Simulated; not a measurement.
SrHfN2 (R-3m) from a database structure, relaxed with r2SCAN. The symmetry is R-3m (No. 166, trigonal); a = 3.341 Å, c = 17.711 Å in the conventional setting, 14.27 Å³ an atom. Around Sr lie 6 N at 2.63 Å; around Hf lie 6 N at 2.26 Å; around N lie 3 Hf at 2.26 Å and 3 Sr at 2.63 Å.

The axes x, y and z are those of this cell:
```xyz
4
Lattice="1.6706 0.9645 5.9038 -1.6706 0.9645 5.9038 0.0000 -1.9290 5.9038" Properties=species:S:1:pos:R:3 pbc="T T T"
Sr    0.0000    0.0000    0.0000
Hf    0.0000    0.0000    8.8556
N     0.0000    0.0000    4.1232
N     0.0000    0.0000   13.5880
```

Unstrained: r2SCAN gives an indirect gap of 0.632 eV, from Γ to F; the least direct gap is 1.232 eV at F. With HSE06 the valence top lies at Γ and the conduction bottom at F, 1.187 eV higher; the smallest vertical gap, at F, is 1.850 eV. Meshes: r2SCAN 8×8×8, HSE06 6×6×6. Strains are changes of length per length. After each strain the atoms were relaxed again with r2SCAN in this cell and within any symmetry left, so distortions that break it or need a larger cell weren't tested; points keep the names that they have in the unstrained zone. No spin polarisation and no zero-point or thermal motion.

Question: Estimate what isotropic +3.14 % on every length does to the gap.

Answer: r2SCAN: the gap goes from 0.632 to 0.764 eV (+0.132 eV); with r2SCAN the top three valence levels at Γ, grouped 2+1 from the top over 198 meV, become 2+1 over 231 meV. HSE06: the gap goes from 1.187 to 1.314 eV (+0.127 eV). The r2SCAN energy rises by 59.8 meV an atom.

Question: Estimate what uniaxial -0.68 % along y, other directions held does to the gap.

Answer: r2SCAN: the gap goes from 0.632 to 0.576 eV (-0.056 eV); the F points, equivalent before, split by 26 meV, and the conduction bottom lies at those like (1/2, 1/2, 0); with r2SCAN the top three valence levels at Γ, grouped 2+1 from the top over 198 meV, become 1+1+1 over 227 meV. HSE06: the gap goes from 1.187 to 1.132 eV (-0.055 eV); the F points, equivalent before, split by 27 meV, and the conduction bottom lies at those like (1/2, 1/2, 0). The r2SCAN energy rises by 0.7 meV an atom.

Question: Estimate what isotropic -2.45 % on every length does to the gap.

Answer: r2SCAN: the gap goes from 0.632 to 0.490 eV (-0.142 eV); with r2SCAN the top three valence levels at Γ, grouped 2+1 from the top over 198 meV, become 2+1 over 166 meV. HSE06: the gap goes from 1.187 to 1.045 eV (-0.143 eV). The r2SCAN energy rises by 43.7 meV an atom.

Question: Apply epitaxial -4.94 % in the xy plane, free normal strain +1.96 %. How far does the gap move, against the unstrained cell?

Answer: r2SCAN: the gap goes from 0.632 to 0.200 eV (-0.432 eV); with r2SCAN the top three valence levels at Γ, grouped 2+1 from the top over 198 meV, become 2+1 over 516 meV. HSE06: the gap goes from 1.187 to 0.750 eV (-0.437 eV). The r2SCAN energy rises by 95.0 meV an atom.

Spin-orbit coupling is left out.

The splittings at Γ are without spin-orbit coupling, which regroups them where it is of like size.

Wall times with 4 atoms in the input: r2SCAN single point (5 runs), 3.6 to 8.5 s each; HSE06 single point (5 runs), 76 s to 1.7 min each. They ran on 4 threads of Arm Neoverse V2. Launch command: `dft run input.yaml --threads 4 --pin off --max-ram 4608MiB --backend cpu --events-out ev --progress --plain --runs-dir out`. The times give a sense of scale, and aren't a controlled comparison. The hosts were shared, so the times are rough. The program was a development build.
